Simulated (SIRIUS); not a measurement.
MnPd, 2 atoms in the cell. The structure is tetragonal, space group P4/mmm (No. 123). Conventional cell: a = 2.877 Å, b = 2.877 Å, c = 3.585 Å, α = 90.00°, β = 90.00°, γ = 90.00°. Pd (site symmetry 4/mmm) has 8 Mn at 2.71 Å and 4 Pd at 2.88 Å as nearest neighbours. Around Mn (site symmetry 4/mmm) lie 8 Pd at 2.71 Å and 4 Mn at 2.88 Å. 

| Property | Result |
| --- | --- |
| Program | SIRIUS 7.12.0 |
| Task | band structure |
| Functional | PBE |
| Potentials or basis | all-electron FP-LAPW (Koelling-Harmon valence) |
| Cutoff | 183 eV |
| Basis | apw+lo standard |
| k mesh | 9 × 9 × 8 |
| Occupations | fermi-dirac, width 0.05 eV |
| Spin | collinear spin, ferromagnetic start |
| Starting moments | [0.0, 4.0] μB |
| Muffin tin radii | Mn 2.4, Pd 2.54 bohr |
| Basis cutoff (gk_cutoff) | 3.67 1/bohr |
| Cutoff of density and potential (pw_cutoff) | 20 1/bohr |
| lmax of the basis | 11 |
| lmax of density and potential | 8 |
| Valence relativity | koelling_harmon |
| Core states | Mn 1s2s2p, Pd 1s2s2p3s3p3d |
| Local orbitals (radial functions) | Mn 13, Pd 13 |
| Reference energy of the basis | 0.26 Ha |
| Smallest sphere radius times basis cutoff | 8.81 |
| Core relativity | dirac |
| Start of the SCF | LDA density |

Potentials or basis: all-electron FP-LAPW (Koelling-Harmon valence), apw+lo standard.

Command:

```sh
$ OMP_NUM_THREADS=1 sirius.scf --input=sirius_start.json --output=start.json
$ OMP_NUM_THREADS=1 sirius.scf --input=sirius.json --output=output.json --task=1
$ OMP_NUM_THREADS=1 sirius.scf --input=sirius_bands.json --output=bands_out.json --task=2
```

Hardware: 1 thread of Arm Neoverse V1, on a shared host.

Problem. Estimate the wall time of this run.

Solution. Run time: 5.3 min on 1 thread of Arm Neoverse V1 (shared host), peak memory 0.8 GiB. Counts: scf iterations 32, k points 75, plane waves 163, basis 253, bands 32.
